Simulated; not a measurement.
Runs of the program on AlAs. It takes space group P6_3mc (No. 186, hexagonal). The conventional cell has a = 4.002 Å, b = 4.002 Å, c = 6.578 Å, α = 90.00°, β = 90.00°, γ = 120.00°. Around As (site symmetry 3m) lie 4 Al at 2.45 to 2.46 Å. Around Al (site symmetry 3m) lie 4 As at 2.45 to 2.46 Å. Measurements of this composition are mostly on another form, of space group No. 216.

```csv
task,level,cutoff (eV),points for each segment of the path,gap on the mesh (eV),pressure (GPa),V0 of scaled cells (Å³/atom),B0 (GPa),largest force (eV/Å)
equation of state,PBEsol,420,-,-,-,22.84,72,-
band structure,r2SCAN,500,14,(c),0.2,-,-,0.01
equation of state,LDA,420,-,-,-,(a),76,-
band structure,LDA,420,14,1.66,(b),-,-,-
band structure,PBEsol,420,14,1.66,0.1,-,-,0.01
```

Alike in all rows: potentials or basis built-in PAW; no spin polarisation; cell as given; k mesh 8 × 8 × 4; smearing fermi-dirac 0.05 eV.

Task: Fill in the values left out.

Result: (a) 22.29; (b) -1.7; (c) 2.13.

Caveats: the PAW data sets come from PBE, with cores solved anew for the run's functional, which leaves a small shift of forces and pressure (some runs); the cell was scaled at fixed shape and fractional positions, which overstates the stiffness of a crystal with free parameters, most of all of layers and chains (some runs); the k mesh misses the band edges, so the gap on the mesh is wider than the one along the path (some runs).

A k mesh can miss the band edges, and the runs leave out spin-orbit coupling on As.

Runs at the PBE level aren't shown here.

Wall time of the runs with 4 atoms in the input: PBEsol band structure, 11 s; LDA band structure, 16 s; PBEsol equation of state, 21 s; r2SCAN band structure, 21 s; LDA equation of state, 22 s. They ran on one thread of Intel Xeon at 2.3 GHz. Each time covers all that its run computed. The hosts were shared with other jobs. The program was a development build.
